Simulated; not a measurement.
SiO2 (P3_121) from a database of computed structures was relaxed with 4 functionals, cell and atoms free, the symmetry of the start kept (meshes: PBE 6×6×4, r2SCAN 6×6×4, PBEsol 6×6×4, LDA 6×6×4). Spin-unpolarised throughout.

The PBE result:
Space group P3_121 (No. 152). a = 5.020 Å, b = 5.020 Å, c = 5.509 Å, α = 90.00°, β = 90.00°, γ = 120.00°
```csv
atom,site,symmetry,x,y,z
Si,3a,.2.,0.5235,0.5235,0.0000
O,6c,1,0.2558,0.4145,0.7946
```

It is trigonal, P3_121 (No. 152); conventional cell a = 5.020 Å, c = 5.509 Å, 13.36 Å³ an atom. Si is surrounded by 4 O at 1.63 Å; O is surrounded by 2 Si at 1.63 Å.

Problem. Order the functionals by the relaxed volume, smallest first.
A. LDA
B. PBE
C. r2SCAN
D. PBEsol

Solution. A (12.23 Å³/atom), C (12.61 Å³/atom), D (12.85 Å³/atom), B (13.36 Å³/atom).

Problem. What lattice does r2SCAN give?

Solution. a = 4.920 Å, c = 5.415 Å; the volume differs by -5.6 % from PBE's. Around Si lie 4 O at 1.61–1.62 Å; around O lie 2 Si at 1.61–1.62 Å.

Problem. What lattice does PBEsol give?

Solution. a = 4.953 Å, c = 5.444 Å; the volume differs by -3.8 % from PBE's. Si is surrounded by 4 O at 1.62 Å; O is surrounded by 2 Si at 1.62 Å.

Problem. Held at the r2SCAN cell, what mean stress do LDA and PBE find, and does its sign point to their own minimum?

Solution. Yes. LDA -1.99 GPa, and its relaxed volume is -3.0 % from r2SCAN's; PBE +5.53 GPa, and its relaxed volume is +5.9 % from r2SCAN's. Compression counts positive, so a positive stress asks for a larger cell.

Problem. How do the relaxed cells compare with measured ones?

Solution.
Comparison with experiment:
- Lattice constant a, measured 4.9195 Å: PBE 5.020 (+2.0 %), r2SCAN 4.920 (0.0 %), PBEsol 4.953 (+0.7 %), LDA 4.866 (-1.1 %). Source: 4.9195 ± 0.0014 Å (a; powder XRD, Rietveld refinement; powder; impurity phase in multiphase pyrolysed phosphate tailings, not a pure sample; larger refinement uncertainty; “Study on Pyrolysis Characteristics of Phosphate Tailings under H2O Atmosphere”, 2024, pmc:11084758).
- Lattice constant c, measured 5.4032 Å: PBE 5.509 (+2.0 %), r2SCAN 5.415 (+0.2 %), PBEsol 5.444 (+0.8 %), LDA 5.365 (-0.7 %). Source: 5.4032 ± 0.0026 Å (c; powder XRD, Rietveld refinement; powder; impurity phase in multiphase pyrolysed phosphate tailings, not a pure sample; larger refinement uncertainty; “Study on Pyrolysis Characteristics of Phosphate Tailings under H2O Atmosphere”, 2024, pmc:11084758).
The calculated lattice is static; the measured one holds thermal expansion and zero-point motion. Reports marked as nanostructured, strained, doped, implanted or mixed samples, and transport gaps, were set aside.

Wall time of the runs with 9 atoms in the input: LDA single point, 4.9 s; PBE band structure, 9.3 s; PBEsol relaxation, 24 s; PBE relaxation, 26 s; LDA relaxation, 29 s; r2SCAN relaxation, 33 s. They ran on 2 threads of AMD EPYC 7R13 (Zen 3). Launch command: `dft run input.yaml --threads 2 --pin off --max-ram 29491MiB --backend cpu --events-out ev --progress --plain --runs-dir out`. Each time covers all that its run computed. The hosts were shared, so the times are rough. The program was a development build.
